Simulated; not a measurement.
Take a crystal in which Pd has been replaced by Pt on all its sites, with the cell rescaled by a rough guess (in some cases also distorted within its space group) and nothing relaxed:

```yaml
crystal:
  lattice:
    - [3.99215, 0.00000, 0.00000]
    - [0.00000, 3.99215, 0.00000]
    - [0.00000, 0.00000, 3.99215]
  atoms:
    - { symbol: Al, position: [0.00000, 0.00000, 0.00000] }
    - { symbol: Pt, position: [0.00000, 0.50000, 0.50000] }
    - { symbol: Pt, position: [0.50000, 0.00000, 0.50000] }
    - { symbol: Pt, position: [0.50000, 0.50000, 0.00000] }
```

Method: DFT PBE, scalar-relativistic, plane waves, PAW.

Plane waves to 420 eV, a k mesh through Γ of 10×10×10 on the computed 4-atom cell and Gaussian smearing (0.10 eV); no spin polarisation.

What pressure does the cell carry?

The pressure is -10.8 GPa (positive in compression), so the cell would contract.

Is it a metal on this mesh?

Yes, a band crosses the Fermi level.

What is its energy against the elements in their standard states?

-0.649 eV/atom at this unrelaxed geometry, with the elements in the same functional.

Spin-orbit coupling is left out, which matters for the bands of heavy elements.

Run times: 3 timed runs behind this needed 1.9 to 32 s of wall time each, on one thread (processor not recorded). Of these: PBE single point, 32 s. The program was a development build.
